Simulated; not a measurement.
Layered crystal of CdI$_{2}$, relaxed:

```cif
data_structure
_symmetry_space_group_name_H-M 'R-3m:H'
_symmetry_Int_Tables_number 166
_cell_length_a 4.2421
_cell_length_b 4.2421
_cell_length_c 61.4422
_cell_angle_alpha 90.000
_cell_angle_beta 90.000
_cell_angle_gamma 120.000
_cell_volume 957.55
loop_
_atom_site_label
_atom_site_type_symbol
_atom_site_symmetry_multiplicity
_atom_site_Wyckoff_symbol
_atom_site_fract_x
_atom_site_fract_y
_atom_site_fract_z
_atom_site_occupancy
Cd1 Cd 6 c 0.66667 0.33333 0.88886 1
Cd2 Cd 3 a 0.00000 0.00000 0.00000 1
I1 I 6 c 0.66667 0.33333 0.97184 1
I2 I 6 c 0.00000 0.00000 0.86071 1
I3 I 6 c 0.00000 0.00000 0.74964 1
```

The calculation used DFT PBE+D3(BJ), scalar-relativistic, plane waves, PAW. Settings: cutoff 420 eV, Γ-centred mesh 9×9×9 on the computed 9-atom cell, Gaussian smearing of 0.02 eV; no spin polarisation.

Task: What does it cost to take out one layer and relax it free-standing?

Result: 14.0 meV/Å² (73 meV/atom). The layer's area changes by 0.0 %. The gap on the mesh goes from 2.28 eV to 2.50 eV. The layer is isolated along c and computed on a 9×9×1 mesh.

Gaps are read on the k meshes alone.

Spin-orbit coupling is left out, which matters for the bands of heavy elements. An odd mesh misses points on the zone edge, so a gap read on it can be too wide.

The reference crystal is a form of CdI2, which isn't its usual structure.

Run times: of two of the runs behind this (PBE+D3(BJ) cell relaxation; inputs of 3 to 9 atoms), the shorter took 49 s of wall time and the longer 4 min, on one thread (processor not recorded). Launch command: `dft run input.yaml --threads 1 --pin off --max-ram 3072MiB --backend cpu --events-out ev --progress --plain --runs-dir out`. The program was a development build.
